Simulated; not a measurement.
Input file:

```yaml
crystal:
  lattice:
    - [3.4774116739, 0.0, 0.0]
    - [0.0, 3.5292834047, 0.0]
    - [0.0, 0.0, 3.5292834047]
  atoms:
    - { symbol: "Y", position: [0.0, 0.0, 0.0] }
    - { symbol: Cu, position: [0.5, 0.5, 0.5] }
basis:
  ecutwfc: 420
kpoints:
  mp_grid: { grid: [10, 10, 10] }
hamiltonian:
  xc: pbe
scf:
  occupations: { method: gaussian, width: 0.1 }
output:
  forces: true
  stress: true
  eigenvalues: true
```

Launched with
```bash
dft run input.yaml --threads 1 --pin off --max-ram 1331MiB --backend cpu --events-out ev --progress --plain --runs-dir out
```

Level of theory: DFT PBE, scalar-relativistic, plane waves, PAW.

Part of what the program printed, abridged (iterations and final results):

```
SCF iter   1: F=—  HF=-10474.345050 eV  |F-HF|=—  |Δ(HF+E_count)|=         —  Δρ=2.14e-3  dr2=1.31e-3  ethr=1.77e-3  ⟨swp⟩=5.5  Hψ=9941  notcnv=0
SCF iter   2: F=—  HF=-10474.345815 eV  |F-HF|=—  |Δ(HF+E_count)|=   7.65e-4  Δρ=8.14e-4  dr2=3.18e-4  ethr=4.38e-6  ⟨swp⟩=2.2  Hψ=4867  notcnv=0
SCF iter   3: F=—  HF=-10474.345802 eV  |F-HF|=—  |Δ(HF+E_count)|=   1.26e-5  Δρ=5.66e-4  dr2=1.22e-4  ethr=1.06e-6  ⟨swp⟩=2.4  Hψ=3526  notcnv=0
SCF iter   4: F=—  HF=-10474.345795 eV  |F-HF|=—  |Δ(HF+E_count)|=   7.14e-6  Δρ=1.45e-4  dr2=6.75e-6  ethr=4.05e-7  ⟨swp⟩=2.1  Hψ=3384  notcnv=0
SCF iter   5: F=—  HF=-10474.345778 eV  |F-HF|=—  |Δ(HF+E_count)|=   1.69e-5  Δρ=2.35e-5  dr2=2.66e-7  ethr=2.25e-8  ⟨swp⟩=2.1  Hψ=3228  notcnv=0
SCF iter   6: F=-10474.345778 eV  HF=-10474.345778 eV  |F-HF|=2.70e-9  |Δ(HF+E_count)|=   3.01e-7  Δρ=5.49e-6  dr2=1.09e-8  ethr=3.33e-10  ⟨swp⟩=5.1  Hψ=9536  notcnv=0
SCF 1 converged in 6 iterations: F = -10474.345778 eV  dr2 = 1.09e-8
SCF converged after 6 iterations
Free energy (F): -10474.345778 eV
Harris-Foulkes:  -10474.345778 eV  (|F-HF|=2.70e-9)
Internal energy: -10474.341577 eV  (E = F + TS)
E sigma→0 (E₀):  -10474.343678 eV
Entropy (-TS):   -0.004202 eV (-2.101 meV/atom)
Fermi energy:    11.748003 eV
--- Per-component energies (eV) ---
  E_band       = -552.918796
  E_kinetic    = 604.016592
  E_local      = -5773.223388  (includes V_loc(G=0)·N_el)
  E_nonlocal   = 437.044926
  E_hartree    = 2497.802756
  E_xc         = -262.500905
  E_vxc        = -314.040400  (∫ρ·V_xc dr)
  E_paw        = -4486.610288  (= ΣΔE_a)
  E_vpaw       = -502.328146  (= ΣTr[D̂ρ^β])
  E_aug_tail   = 0.000275  (compensation charges beyond the density's cutoff)
  E_ewald      = -3490.871545
  E_smearing   = -0.004202  (= −TS)
--- Forces (eV/Å), atoms counted from 1 ---
  atom   1  Y      0.00000000     0.00000000     0.00000000
  atom   2  Cu     0.00000000     0.00000000     0.00000000
--- Stress (GPa, compression-positive) ---
       -0.809882       0.000000       0.000000
        0.000000      -2.016581       0.000000
        0.000000       0.000000      -2.016581
  P = ⅓ Tr σ = -1.6143 GPa (-16.143 kbar)
--- Band table (eV; the first three rows and the last of 126) ---
  k-point 0: bands = ["-100.9326", "-58.2970", "-58.2970", "-58.2912", "-31.0152", "-10.8460", "-10.8460", "-10.8277", "5.4190", "8.3310", "8.3459", "9.0027", "9.0258", "9.0258", "12.2302", "12.2736", "16.2634", "16.3370", "16.3370"]
  k-point 1: bands = ["-100.9326", "-58.2971", "-58.2970", "-58.2911", "-31.0126", "-10.8830", "-10.8429", "-10.8248", "5.5752", "8.3707", "8.3829", "8.9978", "9.0205", "9.0325", "12.2216", "12.2672", "15.6081", "15.7476", "16.3355"]
  k-point 2: bands = ["-100.9326", "-58.2973", "-58.2970", "-58.2911", "-31.0057", "-10.9784", "-10.8350", "-10.8169", "6.0257", "8.4601", "8.4921", "8.9856", "9.0073", "9.0501", "12.0597", "12.2124", "14.7323", "14.9017", "16.3314"]
  k-point 125: bands = ["-100.9325", "-58.2976", "-58.2976", "-58.2919", "-30.9305", "-11.1467", "-11.1091", "-11.1091", "8.7752", "8.7752", "8.7825", "9.2855", "9.3042", "10.2072", "10.2072", "10.2655", "13.2416", "17.6102", "17.7183"]
```

The calculation finished and met its thresholds.

The PBE single point behind this (2 atoms in its input) took 4 s (wall time) on one thread (processor not recorded). The program was a development build.
